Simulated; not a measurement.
The following input was run with an electronic-structure code.

```yaml
crystal:
  lattice:
    - [3.7115531, 0.0, 0.0]
    - [0.0, 3.7115531, 0.0]
    - [0.0, 0.0, 3.4934531]
  atoms:
    - { symbol: Mg, position: [0.0, 0.0, 0.0165061898] }
    - { symbol: Tl, position: [0.5, 0.5, 0.4834938102] }
basis:
  ecutwfc: 420
kpoints:
  mp_grid: { grid: [10, 10, 10] }
hamiltonian:
  xc: pbe
scf:
  occupations: { method: gaussian, width: 0.1 }
output:
  forces: true
  stress: true
  eigenvalues: true
  populations: true
```

Run as
```bash
dft run input.yaml --threads 1 --pin off --max-ram 1331MiB --backend cpu --events-out ev --progress --plain --runs-dir out
```

Theory: DFT PBE, scalar-relativistic, plane waves, PAW.

Abridged output (final results; tables in files aren't shown):

```
SCF 1 converged in 6 iterations: F = -13368.005722 eV  dr2 = 1.64e-8
SCF converged after 6 iterations
Free energy (F): -13368.005722 eV
Harris-Foulkes:  -13368.005722 eV  (|F-HF|=7.75e-10)
Internal energy: -13367.999770 eV  (E = F + TS)
E sigma→0 (E₀):  -13368.002746 eV
Entropy (-TS):   -0.005951 eV (-2.976 meV/atom)
Fermi energy:    9.262964 eV
--- Per-component energies (eV) ---
  E_band       = -335.740459
  E_kinetic    = 409.913696
  E_local      = -2425.747068  (includes V_loc(G=0)·N_el)
  E_nonlocal   = 412.261732
  E_hartree    = 875.067540
  E_xc         = -259.740842
  E_vxc        = -179.789018  (∫ρ·V_xc dr)
  E_paw        = -10457.435938  (= ΣΔE_a)
  E_vpaw       = -302.515827  (= ΣTr[D̂ρ^β])
  E_aug_tail   = 0.000031  (compensation charges beyond the density's cutoff)
  E_ewald      = -1922.318922
  E_smearing   = -0.005951  (= −TS)
--- Forces (eV/Å), atoms counted from 1 ---
  atom   1  Mg     0.00000000     0.00000000    -0.18557187
  atom   2  Tl     0.00000000     0.00000000     0.18558381
--- Stress (GPa, compression-positive) ---
        1.399498       0.000000       0.000000
        0.000000       1.399498       0.000000
        0.000000       0.000000       2.609497
  P = ⅓ Tr σ = 1.8028 GPa (18.028 kbar)
--- Band table (eV; the first three rows and the last of 126) ---
  k-point 0: bands = ["-67.3716", "-34.1267", "-34.1267", "-34.1206", "-2.5534", "-2.4785", "-2.1885", "-2.1405", "-2.1405", "-0.2826", "11.2812", "11.2812", "12.4073", "12.7121", "14.2489", "15.1020"]
  k-point 1: bands = ["-67.3715", "-34.1266", "-34.1266", "-34.1211", "-2.5145", "-2.4742", "-2.1865", "-2.1583", "-2.1583", "-0.1554", "10.9963", "11.4275", "11.4275", "12.8322", "14.3143", "16.6670"]
  k-point 2: bands = ["-67.3715", "-34.1265", "-34.1265", "-34.1225", "-2.4629", "-2.4174", "-2.2043", "-2.2043", "-2.1812", "0.2322", "8.9520", "11.8525", "11.8525", "13.1348", "14.5054", "19.2103"]
  k-point 125: bands = ["-67.3712", "-34.1286", "-34.1286", "-34.1257", "-2.4763", "-2.4763", "-2.4387", "-1.9940", "-1.9202", "5.6815", "8.8773", "9.1151", "9.1151", "11.1472", "11.4609", "11.4798"]
--- Löwdin populations: 2 sites ---
  site symbol q [e]
     0     Mg      8.5755
     1     Tl     14.2965
  spilling = 0.005564 (of n_electrons = 23.000000)
```

The run converged.

Spin–orbit coupling is left out, which can shift energies with elements as heavy as these.

The PBE single point behind this (2 atoms in its input) took 6.3 s on one thread (processor not recorded). The program was a development build.
